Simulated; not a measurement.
Two states of Mn2NiO4

```
CELL_PARAMETERS angstrom
0.00000 4.21887 4.21887
4.21887 0.00000 4.21887
4.21887 4.21887 0.00000
ATOMIC_POSITIONS crystal
O 0.38500 0.38500 0.38500
O 0.40500 0.86500 0.86500
O 0.38500 0.38500 0.84500
O 0.86500 0.40500 0.86500
O 0.84500 0.38500 0.38500
O 0.86500 0.86500 0.86500
O 0.38500 0.84500 0.38500
O 0.86500 0.86500 0.40500
Ni 0.00000 0.00000 0.00000
Ni 0.25000 0.25000 0.25000
Mn 0.62500 0.62500 0.62500
Mn 0.12500 0.62500 0.62500
Mn 0.62500 0.62500 0.12500
Mn 0.62500 0.12500 0.62500
```

Method: PBE; PAW, plane waves to 420 eV, 4×4×4 Γ-centred mesh, fermi-dirac occupations (width 0.1 eV), atoms fixed.

State A: Ni9 down, Ni10 down, Mn11 up, Mn12 up, Mn13 up, Mn14 up (collinear spin). State B: Ni9 up, Ni10 up, Mn11 up, Mn12 down, Mn13 down, Mn14 down (collinear spin).

Task: Which state is lower, and how do they differ?

Result: State A is lower by 18.5 meV an atom at zero smearing; in free energy at this smearing B lies +16.2 meV an atom from A.

| state | free energy (meV/atom) | largest moment in a small sphere (μB) | net moment (μB/cell) | gap on mesh (eV) | pressure (GPa) | largest force (eV/Å) |
| --- | --- | --- | --- | --- | --- | --- |
| A | 0.0 | 3.14 | 11.61 | metal | -5.3 | 0.24 |
| B | 16.2 | 3.12 | 4.75 | metal | -6.0 | 0.40 |

Origin: a database entry at a rescaled volume. Caveats: semilocal functionals often miss the gap of such magnets; the k mesh is coarse if the cell is a metal.

Of two timed runs behind this (inputs of 14 atoms), the shorter needed 51 s of wall time and the longer 56 s, on 2 threads (processor not recorded). The program was a development build.
